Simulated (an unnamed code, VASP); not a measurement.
# SiRu in VASP and in the unnamed code

```
CELL_PARAMETERS angstrom
3.00937 0.00000 0.00000
0.00000 3.00937 0.00000
0.00000 0.00000 3.00937
ATOMIC_POSITIONS crystal
Si 0.41689 0.50000 0.50000
Ru 0.02309 0.00000 0.00000
```

Change from the starting cell: mode 4 frozen in at -0.244 Å, equal normal strain along x, y and z +0.0250.

Alike in both runs: task single point; functional PBE; k mesh 16 × 16 × 16; occupations gaussian, width 0.15 eV; no spin polarisation.

|  | VASP | unnamed code |
| --- | --- | --- |
| version | VASP 6.6.1 | unnamed code |
| potentials or method | VASP PAW PBE potentials, release 64 (Si, Ru_pv) | scalar-relativistic, plane waves, PAW |
| plane-wave cutoff (eV) | 520 | 420 |
| valence electrons in the cell | 18 | 20 |

The unnamed code gave:

```
gap on the k mesh at the Fermi level (eV)       : none
pressure (GPa)                                  : -8.8
largest component of the traceless stress (GPa) : 1.01
rms of the force components (eV/Å)              : 0.589
```

Q: What did VASP give for the same quantities?

A: gap on the k mesh at the Fermi level (eV): none; pressure (GPa): -8.8; largest component of the traceless stress (GPa): 1.05; rms of the force components (eV/Å): 0.598.

Atom by atom the forces differ by 0.008 eV/Å (rms over components). A gap of «none» marks a metal or a gap that the smearing closes. The two sets of potentials don't hold the same shells in valence.

Caveats: forces of over 1 eV/Å show positions far from the minimum, so gaps and moduli don't describe the material at rest.

How long it took:

|  | VASP | unnamed code |
| --- | --- | --- |
| wall time | not given | 14 s |
| run on | 1 core | 1 thread |
| processor | Intel Xeon Platinum 8488C (Sapphire Rapids) | Arm Neoverse V1 |
| launch command | `mpirun -np 1 vasp_std > vasp.out` | `dft run input.yaml --threads 1 --pin off --max-ram 2048MiB --backend cpu --events-out ev --progress --plain --runs-dir out` |

Each run was timed once on a shared host, so it is rough. A time includes anything else that the run computed. The unnamed code was a development build. These times show the scale of the cost.
